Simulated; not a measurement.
The system is AgAu3.

```xyz
4
Lattice="4.1216 0.0000 0.0000 0.0000 4.1216 0.0000 0.0000 0.0000 4.1216" Properties=species:S:1:pos:R:3 pbc="T T T"
Au    0.0000    0.0000    2.0608
Au    0.0000    2.0608    0.0000
Au    2.0608    0.0000    0.0000
Ag    2.0608    2.0608    2.0608
```

The cell comes from a database or a generator and needn't be the stable form of this composition.

Base run:

| Property | Result |
| --- | --- |
| Program | unnamed code |
| Functional | PBEsol |
| Potentials or basis | all-electron LAPW, scalar-relativistic |
| Cutoff | 225 eV |
| Density cutoff | 899 eV |
| Basis error allowed | 0.002 eV/atom |
| k mesh | 7 × 7 × 7 |
| Occupations | fermi-dirac, width 0.05 eV |
| Spin | no spin polarisation |

Its results: pressure -5.4 GPa.

Task: The run is repeated on the same cell with these changes: functional from PBEsol to r2SCAN. What comes out?

Result: Pressure -0.4 GPa.

Not every run made on this cell is shown here.

Wall times with 4 atoms in the input: PBEsol band structure, 41 s; r2SCAN band structure, 46 s. They ran on 2 threads of Arm Neoverse V1. This isn't a like-for-like benchmark. The hosts were shared with other jobs. The program was a development build.
